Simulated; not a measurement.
Input and command of a calculation (plane waves; scalar-relativistic PAW potentials unless the input names others):

```yaml
crystal:
  lattice:
    - [0.0, 2.2626375308, 2.715165037]
    - [2.2626375308, 0.0, 2.715165037]
    - [2.2626375308, 2.2626375308, 0.0]
  atoms:
    - { symbol: B, position: [0.0, 0.0, 0.0] }
    - { symbol: As, position: [0.75, 0.75, 0.75] }
basis:
  ecutwfc: "40 Ry/bohr"
kpoints:
  mp_grid: { grid: [12, 12, 12] }
hamiltonian:
  xc: pbe
scf:
  occupations: { method: gaussian, width: 0.05 }
  max_iter: 60
output:
  forces: true
  eigenvalues: true
  stress: true
```

```bash
dft run input.yaml --threads 1 --pin off --max-ram 2560MiB --backend cpu --events-out ev --progress --plain --runs-dir out
```

**Question.** Will this input run?

**Answer.** The program refuses it, because of a cutoff in the wrong unit (basis.ecutwfc: 420 → "40 Ry/bohr"). With the sound run's settings it is accepted.

Abridged log:
```
Error: YAML parse error: error: line 10 column 12: unknown unit factor `Ry/bohr`
  --> <input>:10:12
   |
 8 |     - { symbol: As, position: [0.75, 0.75, 0.75] }
 9 | basis:
10 |   ecutwfc: "40 Ry/bohr"
   |            ^ unknown unit factor `Ry/bohr`
11 | kpoints:
12 |   mp_grid: { grid: [12, 12, 12] }
   |
```